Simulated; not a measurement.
**MgZnO2 (R-3m), stationary points along a deformation path**

The calculation used DFT LDA, scalar-relativistic, plane waves, PAW. Settings: plane waves to 420 eV, k-mesh 12×12×12 (Γ-centred), Gaussian smearing 0.05 eV. No spin polarisation. Energies are free energies at this smearing, counted from the undisturbed cell; pressure is positive in compression.

The starting cell (as given, not relaxed at this level; it stands at -12.7 GPa, and it needn't be the usual structure):

```
CELL_PARAMETERS angstrom
1.52181 0.87862 4.94647
-1.52181 0.87862 4.94647
0.00000 -1.75724 4.94647
ATOMIC_POSITIONS crystal
Mg 0.00000 0.00000 0.00000
Zn 0.50000 0.50000 0.50000
O 0.25291 0.25291 0.25291
O 0.74709 0.74709 0.74709
```

At fixed volume and fractional coordinates, lengths along (0.000, 0.000, 1.000) are scaled against those across it; ρ is that ratio over its starting value. V = 9.921 Å³/atom. Δσ is the stress along the axis less the mean stress across it (compression positive).

| ρ | ΔE (meV/atom) | Δσ (GPa) | space group |
| --- | --- | --- | --- |
| 0.850 | 100.4 | 27.79 | R-3m |
| 0.920 | 27.8 | 16.01 | R-3m |
| 1.000 | 0.0 | -0.52 | R-3m |
| 1.100 | 46.9 | -24.16 | R-3m |
| 1.200 | 178.9 | -49.94 | R-3m |

**Question.** How does the stress give the slope of the energy, and where is the energy stationary?

**Answer.** Along the path d ln(length) is 2/3 d ln ρ on the axis and −1/3 d ln ρ across it, so dE/d ln ρ = −(2/3) V Δσ: the energy falls with ρ where Δσ is positive. Δσ vanishes or changes sign between ρ = 0.920 and 1.000, a minimum (near 1.00 by linear interpolation). Pairs of stationary points between two samples would go unseen, and could change a minimum read from distant neighbours into a maximum.

**Question.** Integrate that slope from ρ = 1 to 0.850 by the trapezoid rule.

**Answer.** With V/N in Å³ and 1 eV/Å³ = 160.2 GPa the slopes at ρ = 1.000, 0.920, 0.850 are 21, -661, -1147 meV/atom per unit of ln ρ. The steps add 26.7 + 71.5 = 98.2 meV/atom, against 100.4 from the energies; the trapezoid rule misses the curvature of the slope within each step.

Forces appear on the atoms along this scan, and letting them relax would lower the energy and soften the response.

Time and hardware: 5 of the runs behind this (LDA single point; inputs of 4 atoms) needed 4 to 4.5 s of wall time each (median 4.2 s), on one thread (processor not recorded). Launch command: `dft run input.yaml --threads 1 --pin off --max-ram 1228MiB --backend cpu --events-out ev --progress --plain --runs-dir out`. The program was a development build.
